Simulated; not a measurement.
# LaF3 (I4/mmm): how the settings move a single-point run

Aim: see which settings change the result for LaF3 (I4/mmm), by how much, and at what cost.

A COD entry behind a cell of this session may itself be a prediction, so a difference from it is no test against experiment.

Program: an electronic-structure code. Level of theory: reference: DFT PBE, spin-orbit coupling, plane waves, PAW. These are calculated values, not measurements.

1 further run of the same task is left out (it didn't finish).

**1. Starting point**

The structure is tetragonal, space group I4/mmm (No. 139). Conventional cell: a = 3.886 Å, b = 3.886 Å, c = 6.681 Å, α = 90.00°, β = 90.00°, γ = 90.00°. Around La (site symmetry 4/mmm) lie 12 F at 2.56 to 2.75 Å. F (site symmetry -4m2) has 4 La at 2.56 Å and 4 F at 2.56 Å as nearest neighbours. F (site symmetry 4/mmm) is surrounded by 8 F at 2.56 Å and 4 La at 2.75 Å.

As a file:

```
La F
1.0
    -1.94280    1.94280    3.34067
     1.94280   -1.94280    3.34067
     1.94280    1.94280   -3.34067
La F
1 3
Direct
  0.00000 0.00000 0.00000
  0.25000 0.75000 0.50000
  0.75000 0.25000 0.50000
  0.50000 0.50000 0.00000
```

**2. The reference run**

input.yaml reads:

```yaml
crystal:
  lattice:
    - [-1.9427967227, 1.9427967227, 3.340669905]
    - [1.9427967227, -1.9427967227, 3.340669905]
    - [1.9427967227, 1.9427967227, -3.340669905]
  atoms:
    - { symbol: La, position: [0.0, 0.0, 0.0] }
    - { symbol: F, position: [0.25, 0.75, 0.5] }
    - { symbol: F, position: [0.75, 0.25, 0.5] }
    - { symbol: F, position: [0.5, 0.5, 0.0] }
basis:
  ecutwfc: 420
  ecutrho_ratio: 4
kpoints:
  mp_grid: { grid: [8, 8, 8] }
  band_path:
    path:
      - [[0.0, 0.0, 0.0], [0.0, 0.0, 0.5], [0.25, 0.25, 0.25], [0.0, 0.5, 0.0], [0.0, 0.0, 0.0], [0.5, 0.5, -0.5], [0.33455272, 0.66544728, -0.33455272]]
      - [[-0.33455272, 0.33455272, 0.33455272], [0.0, 0.0, 0.0]]
      - [[0.0, 0.0, 0.5], [-0.16910545, 0.16910545, 0.5]]
      - [[0.5, 0.5, -0.16910545], [0.5, 0.5, -0.5]]
    npoints: 10
hamiltonian:
  xc: pbe
scf:
  occupations: { method: gaussian, width: 0.05 }
  n_extra_bands: 28
output:
  forces: true
  stress: true
  eigenvalues: true
  populations: true
  hubbard: { sites: [{ species: La, l: f }] }
  dos: { projected: true, de: 0.02, nscf_kmesh: { grid: [12, 12, 12] } }
  bader: false
  write_density: true
  write_potential: true
  elf: true
  volumetric_format: npy
magnetization:
  noncollinear: true
  spin_orbit: true
checkpoint:
  read: start.run
  write: ck
  compress: false
  write_wavefunctions: false
  write_every: 100000
```

Run with:

```
dft run input.yaml --threads 4 --pin off --max-ram 8192MiB --backend cpu --events-out ev --progress --plain --runs-dir out
```

**3. Variant: ecutwfc 29.4 Ry, xc_grid 4**

input.yaml reads:

```yaml
crystal:
  lattice:
    - [-1.9427967227, 1.9427967227, 3.340669905]
    - [1.9427967227, -1.9427967227, 3.340669905]
    - [1.9427967227, 1.9427967227, -3.340669905]
  atoms:
    - { symbol: La, position: [0.0, 0.0, 0.0] }
    - { symbol: F, position: [0.25, 0.75, 0.5] }
    - { symbol: F, position: [0.75, 0.25, 0.5] }
    - { symbol: F, position: [0.5, 0.5, 0.0] }
basis:
  ecutwfc: "29.4 Ry"
  ecutrho_ratio: 4
  xc_grid: 4
kpoints:
  mp_grid: { grid: [8, 8, 8] }
hamiltonian:
  xc: pbe
scf:
  occupations: { method: gaussian, width: 0.05 }
output:
  forces: true
  stress: true
magnetization:
  noncollinear: true
  spin_orbit: true
```

**4. Variant: xc lda, occupations.method methfessel_paxton, occupations.width 0.1, scf.algorithm density_mixing**

input.yaml reads:

```yaml
crystal:
  lattice:
    - [-1.9427967227, 1.9427967227, 3.340669905]
    - [1.9427967227, -1.9427967227, 3.340669905]
    - [1.9427967227, 1.9427967227, -3.340669905]
  atoms:
    - { symbol: La, position: [0.0, 0.0, 0.0] }
    - { symbol: F, position: [0.25, 0.75, 0.5] }
    - { symbol: F, position: [0.75, 0.25, 0.5] }
    - { symbol: F, position: [0.5, 0.5, 0.0] }
basis:
  ecutwfc: 420
  ecutrho_ratio: 4
kpoints:
  mp_grid: { grid: [8, 8, 8] }
hamiltonian:
  xc: lda
scf:
  occupations: { method: methfessel_paxton, width: 0.1 }
  algorithm: density_mixing
output:
  forces: true
  stress: true
magnetization:
  noncollinear: true
  spin_orbit: true
```

**5. Changed: ecutrho_ratio 12, xc r2scan**

input.yaml reads:

```yaml
crystal:
  lattice:
    - [-1.9427967227, 1.9427967227, 3.340669905]
    - [1.9427967227, -1.9427967227, 3.340669905]
    - [1.9427967227, 1.9427967227, -3.340669905]
  atoms:
    - { symbol: La, position: [0.0, 0.0, 0.0] }
    - { symbol: F, position: [0.25, 0.75, 0.5] }
    - { symbol: F, position: [0.75, 0.25, 0.5] }
    - { symbol: F, position: [0.5, 0.5, 0.0] }
basis:
  ecutwfc: 420
  ecutrho_ratio: 12
kpoints:
  mp_grid: { grid: [8, 8, 8] }
hamiltonian:
  xc: r2scan
scf:
  occupations: { method: gaussian, width: 0.05 }
output:
  forces: true
  stress: true
magnetization:
  noncollinear: true
  spin_orbit: true
```

What does the calculation give? Wanted: for each run, ending; energy change; pressure; gap; force.

**Answer**, as computed:

```
                                                                                                 run     ending   energy change  pressure (GPa)  gap (eV)  force (eV/Å)  cycles   time
                                                                                           reference  converged               0             0.0      4.86          0.00       -   40 s
                                                                       1: ecutwfc 29.4 Ry, xc_grid 4  converged   +6.8 meV/atom             0.0      4.86          0.00      10  5.8 s
2: xc lda, occupations.method methfessel_paxton, occupations.width 0.1, scf.algorithm density_mixing  converged  not comparable           -11.1      4.85          0.00      11  8.1 s
                                                                      3: ecutrho_ratio 12, xc r2scan  converged  not comparable            -3.4      5.67          0.00       8   14 s
```

Times don't compare one to one where runs were asked for different outputs or read a saved state (see the inputs); cycles may leave out searches for a lower state.

Residual by cycle in the longest SCF loop of each run; runs are numbered as in the table. The quantity is the density residual dr2, in eV.

```
cycle  reference    run 1    run 2    run 3
    1    3.8e-11     12.1     20.3     4.32
    2    4.5e-12     1.06     2.39    0.199
    3          -    0.144    0.327   0.0794
    4          -   0.0193   0.0175  0.00335
    5          -  0.00911   0.0165   7.1e-4
    6          -  0.00396  0.00964   1.2e-5
    7          -   2.8e-5  0.00241   1.4e-7
    8          -   5.6e-6   4.1e-4   2.8e-9
    9          -   7.5e-7   1.0e-4        -
   10          -  9.1e-10   1.4e-9        -
   11          -        -  4.3e-11        -
```

What this shows: «ecutwfc 29.4 Ry, xc_grid 4» moves the energy by +6.8 meV/atom. Runs 1 and 3 ran under the cutoff that the potentials recommend, as the log warns, so basis error is mixed into their values. Of the variants the dearest is «ecutrho_ratio 12, xc r2scan» (14 s), the cheapest «ecutwfc 29.4 Ry, xc_grid 4» (5.8 s), on a shared host.

Cost: 4 of the runs behind this (inputs of 4 atoms) took 5.8 to 40 s of wall time each, on 4 threads of Intel Xeon Platinum 8488C (Sapphire Rapids). The machines were shared, and the program was a development build.
